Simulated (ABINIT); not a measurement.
# SrO (Fm-3m) in ABINIT: reference runs

Aim: a first look at SrO with PBE, on the cell as given and on a disturbed one.

Everything below comes from runs of ABINIT 10.8.3 (patched build). Logs are shortened: lines on timing, memory, paths and dates and some standing lists are left out, and cuts for length are marked. The log counts tension as positive stress, the text compression.

## Step 1: The crystal as given

Symmetry: Fm-3m, No. 225, cubic system. Conventional cell: a = 5.133 Å, b = 5.133 Å, c = 5.133 Å, α = 90.00°, β = 90.00°, γ = 90.00°. Around Sr (site symmetry m-3m) lie 6 O at 2.57 Å. O (site symmetry m-3m) is surrounded by 6 Sr at 2.57 Å.

## Step 2: Single point, PBE

File run.abi:

```
# Pseudopotentials
pp_dirpath "./"
pseudos "Sr.GGA_PBE-JTH.xml, O.GGA_PBE-JTH.xml"

# Structure
structure "poscar:POSCAR"
natom 2

# Plane-wave basis
ecut 625.861884 eV
pawecutdg 45.0

# k points
kptopt 1
ngkpt 9 9 9
nshiftk 1
shiftk 0.0 0.0 0.0

# Exchange and correlation
ixc 11

# Bands and occupations
nband 12
occopt 3
tsmear 0.00183747

# SCF cycle
nstep 100
tolvrs 1.0e-9

# Output
iomode 3
prtwf 0
prtden 0
prteig 0
prtebands 0
```

File POSCAR:

```
SrO
1.0
    0.0000000000      2.5663000000      2.5663000000
    2.5663000000      0.0000000000      2.5663000000
    2.5663000000      2.5663000000      0.0000000000
Sr O
1 1
Direct
    0.5000000000      0.5000000000      0.5000000000  Sr
    0.0000000000      0.0000000000      0.0000000000  O
```

Potentials or basis: JTH PAW PBE v2.0.

Started as:

```
> abinit run.abi > log 2>&1
```

run.abo:

```text
.Version 10.8.3 of ABINIT
 Symmetries : space group Fm -3 m (#225); Bravais cF (face-center cubic)
================================================================================
 Values of the parameters that define the memory need of the present run
     intxc =       0    ionmov =       0      iscf =      17    lmnmax =      18
     lnmax =       6     mgfft =      30  mpssoang =       3    mqgrid =    3001
     natom =       2  nloc_mem =       2    nspden =       1   nspinor =       1
    nsppol =       1      nsym =      48    n1xccc =       1    ntypat =       2
    occopt =       3   xclevel =       2
       mpw =        1219          nfft =       27000          nkpt =          35
 PAW method is used; the additional fine FFT grid is defined by:
   mgfftf=        45    nfftf =     91125
================================================================================
================================================================================

--------------------------------------------------------------------------------
------------- Echo of variables that govern the present computation ------------
--------------------------------------------------------------------------------
 -outvars: echo values of preprocessed input variables --------
            acell      1.0000000000E+00  1.0000000000E+00  1.0000000000E+00 Bohr
              amu      8.76200000E+01  1.59994000E+01
             ecut      2.30000000E+01 Hartree
              ixc          11
         kptrlatt        9    0    0      0    9    0      0    0    9
          kptrlen      6.17253837E+01
            natom           2
            nband          12
            ngfft          30      30      30
          ngfftdg          45      45      45
             nkpt          35
            nstep         100
             nsym          48
           ntypat           2
           occopt           3
        pawecutdg      4.50000000E+01 Hartree
         pawxcdev           0
           prtden           0
        prtebands           0
           prteig           0
            prtwf           0
            rprim      0.0000000000E+00  4.8496041569E+00  4.8496041569E+00
                       4.8496041569E+00  0.0000000000E+00  4.8496041569E+00
                       4.8496041569E+00  4.8496041569E+00  0.0000000000E+00
          spgroup         225
           tolvrs      1.00000000E-09
           tsmear      1.83747000E-03 Hartree
            typat      1  2
           useylm           1
           xangst      2.5663000000E+00  2.5663000000E+00  2.5663000000E+00
                       0.0000000000E+00  0.0000000000E+00  0.0000000000E+00
            xcart      4.8496041569E+00  4.8496041569E+00  4.8496041569E+00
                       0.0000000000E+00  0.0000000000E+00  0.0000000000E+00
             xred      5.0000000000E-01  5.0000000000E-01  5.0000000000E-01
                       0.0000000000E+00  0.0000000000E+00  0.0000000000E+00
            znucl       38.00000    8.00000
[... 123 lines left out ...]

 ----iterations are completed or convergence reached----

 Mean square residual over all n,k,spin=   20.113E-09; max=  40.534E-07
 reduced coordinates (array xred) for    2 atoms
       0.500000000000      0.500000000000      0.500000000000
       0.000000000000      0.000000000000      0.000000000000
 rms dE/dt=  0.0000E+00; max dE/dt=  0.0000E+00; dE/dt below (all hartree)
    1       0.000000000000      0.000000000000      0.000000000000
    2       0.000000000000      0.000000000000      0.000000000000

 cartesian coordinates (angstrom) at end:
    1      2.56630000000000     2.56630000000000     2.56630000000000
    2      0.00000000000000     0.00000000000000     0.00000000000000

[... 7 lines left out ...]
    2     -0.00000000000000    -0.00000000000000    -0.00000000000000
 frms,max,avg= 0.0000000E+00 0.0000000E+00   0.000E+00  0.000E+00  0.000E+00 e/A
 length scales=  1.000000000000  1.000000000000  1.000000000000 bohr
              =  0.529177210544  0.529177210544  0.529177210544 angstroms
 Fermi (or HOMO) energy (hartree) =   0.23012   Average Vxc (hartree)=  -0.37402
 Eigenvalues (hartree) for nkpt=  35  k points:
 kpt#   1, nband= 12, wtk=  0.00137, kpt=  0.0000  0.0000  0.0000 (reduced coord)
  -1.01557   -0.38286   -0.34051   -0.34051   -0.34051    0.17118    0.17118    0.17118
   0.31987    0.40173    0.40173    0.40173
      occupation numbers for kpt#   1
   2.00000    2.00000    2.00000    2.00000    2.00000    2.00000    2.00000    2.00000
   0.00000    0.00000    0.00000    0.00000
 prteigrs : prtvol=0 or 1, do not print more k-points.

--- !EnergyTerms
iteration_state     : {dtset: 1, }
comment             : Components of total free energy in Hartree
kinetic             :  1.70854304121421E+01
hartree             :  8.58805865647471E+00
xc                  : -9.92002820646301E+00
Ewald energy        : -3.88850906101932E+01
psp_core            :  1.95772544944467E+00
local_psp           : -3.11226413776972E+01
PAW spherical_terms :  4.98229830002313E+00
internal            : -4.73142473762689E+01
'-kT*entropy'       :  1.25294870812291E-15
total_energy        : -4.73142473762689E+01
total_energy_eV     : -1.28748626029355E+03
...

--- !EnergyTermsDC
iteration_state     : {dtset: 1, }
comment             : '"Double-counting" decomposition of free energy'
band_energy         : -4.05140192552508E+00
Ewald energy        : -3.88850906101932E+01
psp_core            :  1.95772544944467E+00
xc_dc               : -7.71315668908705E+00
PAW spherical_terms :  1.37767630128336E+00
internal            : -4.73142474740773E+01
'-kT*entropy'       :  1.25294870812291E-15
total_energy_dc     : -4.73142474740773E+01
total_energy_dc_eV  : -1.28748626295505E+03
...

--- !EnergyTermsWithPAWCore
iteration_state     : {dtset: 1, }
comment             : 'Components of total free energy, including PAW core contributions'
Total energy        : -3.25493666466370E+03
Total energy DC     : -3.25493666476151E+03
Total energy (eV)   : -8.85713387883690E+04
Total energy DC (eV): -8.85713387910305E+04
...

 Cartesian components of stress tensor (hartree/bohr^3)
  sigma(1 1)= -1.03521016E-04  sigma(3 2)=  0.00000000E+00
  sigma(2 2)= -1.03521016E-04  sigma(3 1)=  0.00000000E+00
  sigma(3 3)= -1.03521016E-04  sigma(2 1)=  0.00000000E+00

-Cartesian components of stress tensor (GPa)         [Pressure=  3.0457E+00 GPa]
- sigma(1 1)= -3.04569344E+00  sigma(3 2)=  0.00000000E+00
- sigma(2 2)= -3.04569344E+00  sigma(3 1)=  0.00000000E+00
- sigma(3 3)= -3.04569344E+00  sigma(2 1)=  0.00000000E+00

== END DATASET(S) ==============================================================
================================================================================

 -outvars: echo values of variables after computation  --------
            acell      1.0000000000E+00  1.0000000000E+00  1.0000000000E+00 Bohr
           etotal     -4.7314247474E+01
            fcart     -0.0000000000E+00 -0.0000000000E+00 -0.0000000000E+00
                      -0.0000000000E+00 -0.0000000000E+00 -0.0000000000E+00
            rprim      0.0000000000E+00  4.8496041569E+00  4.8496041569E+00
                       4.8496041569E+00  0.0000000000E+00  4.8496041569E+00
                       4.8496041569E+00  4.8496041569E+00  0.0000000000E+00
           strten     -1.0352101584E-04 -1.0352101584E-04 -1.0352101584E-04
                       0.0000000000E+00  0.0000000000E+00  0.0000000000E+00
           xangst      2.5663000000E+00  2.5663000000E+00  2.5663000000E+00
                       0.0000000000E+00  0.0000000000E+00  0.0000000000E+00
             xred      5.0000000000E-01  5.0000000000E-01  5.0000000000E-01
                       0.0000000000E+00  0.0000000000E+00  0.0000000000E+00
 Calculation completed.
```

Wall time 26 s (1 thread of Intel Xeon Platinum 8259CL at 2.50GHz (Skylake/Cascade Lake), shared host); peak memory 0.11 GiB.

Results:

```
Free energy                                           : -1287.4863 eV
Pressure                                              : 3.0 GPa
Band gap on the k mesh                                : 3.37 eV, indirect (least direct gap 3.45 eV)
Valence electrons inside the program's atomic spheres : Sr 7.36; O 4.52
```

Caveat: an odd mesh through Γ misses points on the zone boundary, where band edges often lie.

## Step 3: Single point, PBE

File run.py:

```python
import json, os
import numpy as np
from ase.units import GPa
from ase.calculators.abinit import Abinit, AbinitProfile
from ase.io import read

atoms = read('POSCAR')

profile = AbinitProfile(command='abinit', pp_paths=[os.path.abspath('pseudos')])
params = dict(
    pps='pawxml', xc='PBE',
    ecut=625.8619,
    pawecutdg=1224.5124,
    kptopt=1,
    ngkpt=[9, 9, 9],
    nshiftk=1,
    shiftk=[0.0, 0.0, 0.0],
    ixc=11,
    nband=12,
    occopt=3,
    tsmear=0.05,
    nstep=100,
    tolvrs=1e-09,
    prtwf=0,
    prtden=0,
)

atoms.calc = Abinit(profile=profile, directory='run', **params)
energy = atoms.get_potential_energy()
forces = atoms.get_forces()
stress = atoms.get_stress()
print(f'energy {energy:.6f} eV')
print('forces (eV/A)')
print(np.round(forces, 5))
print('stress (GPa, Voigt, tension positive)', np.round(stress / GPa, 4))
json.dump(dict(energy=energy, forces=forces.tolist(), stress=stress.tolist(), cell=atoms.cell.tolist(), frac=atoms.get_scaled_positions(wrap=False).tolist()), open('results.json', 'w'))
```

File POSCAR:

```
SrO
1.0
    0.0000000000      2.5663000000      2.5663000000
    2.5663000000      0.0000000000      2.5663000000
    2.5663000000      2.5663000000      0.0000000000
Sr O
1 1
Direct
    0.5000000000      0.5000000000      0.5000000000
    0.0000000000      0.0000000000      0.0000000000
```

Potentials or basis: JTH PAW PBE v2.0.

Started as:

```
> python run.py
```

Standard output:

```text
energy -1287.486260 eV
forces (eV/A)
[[-0. -0. -0.]
 [-0. -0. -0.]]
stress (GPa, Voigt, tension positive) [-3.0457 -3.0457 -3.0457  0.      0.      0.    ]
```

abinit.in:

```text
ecut 625.8619 eV
ixc 11
kptopt 1
natom 2
nband 12
ngkpt
9 9 9
nshiftk 1
nsppol 1
nstep 100
occopt 3
pawecutdg 1224.5124 eV
prtden 0
prtwf 0
shiftk
0.0 0.0 0.0
tolvrs 1e-09
tsmear 0.05 eV
#Definition of the unit cell
acell
1.00000000000000 1.00000000000000 1.00000000000000 Angstrom
rprim
0.00000000000000 2.56630000000000 2.56630000000000
2.56630000000000 0.00000000000000 2.56630000000000
2.56630000000000 2.56630000000000 0.00000000000000
chkprim 0 # Allow non-primitive cells
#Definition of the atom types
ntypat 2
znucl 8 38
#Enumerate different atomic species
typat
 2 1
pseudos "./pseudos/O.GGA_PBE-JTH.xml,
./pseudos/Sr.GGA_PBE-JTH.xml"
#Definition of the atoms
xcart
4.84960415673531 4.84960415673531 4.84960415673531
0.00000000000000 0.00000000000000 0.00000000000000
chkexit 1 # abinit.exit file in the running directory terminates after the current SCF
```

abinit.abo:

```text
.Version 10.8.3 of ABINIT
 Symmetries : space group Fm -3 m (#225); Bravais cF (face-center cubic)
================================================================================
 Values of the parameters that define the memory need of the present run
     intxc =       0    ionmov =       0      iscf =      17    lmnmax =      18
     lnmax =       6     mgfft =      30  mpssoang =       3    mqgrid =    3001
     natom =       2  nloc_mem =       2    nspden =       1   nspinor =       1
    nsppol =       1      nsym =      48    n1xccc =       1    ntypat =       2
    occopt =       3   xclevel =       2
       mpw =        1219          nfft =       27000          nkpt =          35
 PAW method is used; the additional fine FFT grid is defined by:
   mgfftf=        45    nfftf =     91125
[... 253 lines left out ...]

 -outvars: echo values of variables after computation  --------
            acell      1.8897261259E+00  1.8897261259E+00  1.8897261259E+00 Bohr
           etotal     -4.7314247474E+01
            fcart     -0.0000000000E+00 -0.0000000000E+00 -0.0000000000E+00
                      -0.0000000000E+00 -0.0000000000E+00 -0.0000000000E+00
            rprim      0.0000000000E+00  2.5663000000E+00  2.5663000000E+00
                       2.5663000000E+00  0.0000000000E+00  2.5663000000E+00
                       2.5663000000E+00  2.5663000000E+00  0.0000000000E+00
           strten     -1.0352101584E-04 -1.0352101584E-04 -1.0352101584E-04
                       0.0000000000E+00  0.0000000000E+00  0.0000000000E+00
           xangst      2.5662999999E+00  2.5662999999E+00  2.5662999999E+00
                      -9.6221513532E-11 -9.6221513532E-11 -9.6221513532E-11
             xred      4.9999999998E-01  4.9999999998E-01  4.9999999998E-01
                      -1.8747128849E-11 -1.8747128849E-11 -1.8747128849E-11
 Calculation completed.
```

Run time: 27 s. Hardware: 1 thread of Intel Xeon Platinum 8259CL at 2.50GHz (Skylake/Cascade Lake), shared host; peak memory 0.11 GiB.

Results:

```yaml
Free_energy: -1287.4863 eV
Pressure: 3.0 GPa
Band_gap_on_the_k_mesh: 3.37 eV, indirect (least direct gap 3.45 eV)
Valence_electrons_inside_the_program's_atomic_spheres: Sr 7.36; O 4.52
```

Caveat: an odd mesh through Γ misses points on the zone boundary, where band edges often lie.

(Continued in part 2 of 2.)
